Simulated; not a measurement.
**Cu: the effect of target pressure**

Cu:

```xyz
1
Lattice="-0.0044 1.7884 1.8385 1.8229 -0.0175 1.8516 1.7828 1.7614 0.0226" Properties=species:S:1:pos:R:3 pbc="T T T"
Cu    0.0000    0.0000    0.0000
```

The cell isn't the ideal one: cell sheared at random, sigma 0.01, atoms nudged by 0.01 Å.

Alike in all runs:

| Item | Value |
| --- | --- |
| Program | unnamed code |
| Task | relaxation of cell and atoms |
| Functional | PBEsol |
| Potentials or basis | built-in PAW |
| Cutoff | 420 eV (not typed: the program's choice for these potentials) |
| k mesh | 13 × 12 × 13 |
| Occupations | fermi-dirac, width 0.05 eV |
| Spin | no spin polarisation |

Each run relaxes the cell or the atoms first.

| target pressure | relaxed volume (Å³/atom) |
| --- | --- |
| 0 GPa | 11.31 |
| 2 GPa | 11.18 |
| 5 GPa | 11.00 |
| 10 GPa | 10.74 |
| 20 GPa | ? |
| 30 GPa | 9.94 |

Question: What does the run with target pressure 20 GPa give?

Answer: Relaxed volume 10.30 Å³/atom.

Worked out: In Murnaghan's law V^(-B') rises as a straight line in P. The other rows fit best with B' = 4.5, V0 = 11.31 Å³/atom and B0 = 172 GPa, which gives 10.30 Å³/atom at 20 GPa, against the run's 10.30.

Caveats: the plane-wave basis is chosen anew once the cell has moved, so the energies of steps on either side of that aren't comparable; the PAW data sets come from PBE, with cores solved anew for the run's functional, which leaves a small shift of forces and pressure; the volume moved by over 15 % (some runs).

Cost: 6 timed runs behind this (PBEsol cell relaxation) took 34 to 38 s of wall time each (median 35 s), on 2 threads of Arm Neoverse V2. Launch command: `dft run input.yaml --threads 2 --pin off --max-ram 5632MiB --backend cpu --events-out ev --progress --plain --runs-dir out`. The hosts were shared, so the times are rough. The program was a development build.
